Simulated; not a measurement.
TaCuN2: one input, then a changed one

The geometry is COD entry 4030363, unchecked; take it as a test cell.

First run: DFT, PBE, all-electron PAW with datasets made for the crystal, scalar-relativistic.

Command: `dft run input.yaml --threads 1 --pin off --max-ram 4096MiB --backend cpu --events-out ev --progress --plain --runs-dir out` The run took 2.2 min on 1 thread of Arm Neoverse V2, on a shared host, peak memory 2.1 GiB.

```yaml
crystal:
  lattice:
    - [1.5680009383, 0.9052857638, 5.81267]
    - [-1.5680009383, 0.9052857638, 5.81267]
    - [0.0, -1.8105715276, 5.81267]
  atoms:
    - { symbol: Ta, position: [0.5, 0.5, 0.5] }
    - { symbol: Cu, position: [0.0, 0.0, 0.0] }
    - { symbol: "N", position: [0.119, 0.119, 0.119] }
    - { symbol: "N", position: [0.881, 0.881, 0.881] }
kpoints:
  mp_grid: { grid: [12, 12, 12] }
  band_path:
    path:
      - [0.0, 0.0, 0.0]
      - [0.5, 0.5, 0.5]
      - [0.8171626346, 0.1828373654, 0.5]
      - [0.5, -0.1828373654, 0.1828373654]
      - [0.5, 0.0, 0.0]
      - [0.0, 0.0, 0.0]
      - [0.3414186827, -0.3414186827, 0.0]
      - [0.6585813173, 0.0, 0.3414186827]
      - [0.5, 0.0, 0.5]
    npoints: 8
scf:
  occupations: { method: fermi_dirac, width: 0.05 }
hamiltonian:
  xc: pbe
  pseudopotentials: { kind: all_electron, datasets: crystal }
output:
  forces: true
  stress: true
  eigenvalues: true
  efg: { contact_densities: true }
```

Result: converged; pressure 24.1 GPa; largest force 6.550 eV/Å; gap on the k mesh 0.92 eV; 12 SCF iterations.

Spin–orbit coupling is left out, though it moves levels of the heavy atoms by tenths of an eV or more.

The input is then changed:

```diff
@@ -33,3 +33,4 @@
   eigenvalues: true
   efg: { contact_densities: true }
+accuracy: low
```

Question: Predict the outcome of the changed run.

Answer: It was refused before any iteration. The program says:
```
Error: hamiltonian.pseudopotentials.datasets: crystal, beside a feature not held to (accuracy, as the run sets its own cutoffs) — the datasets of this kind: all_electron run are made for its crystal, and no such run has been held to what stands beside, or a reason given rules it out; change each as told or leave it out, or set another kind (and leave the keys of all_electron out)
```
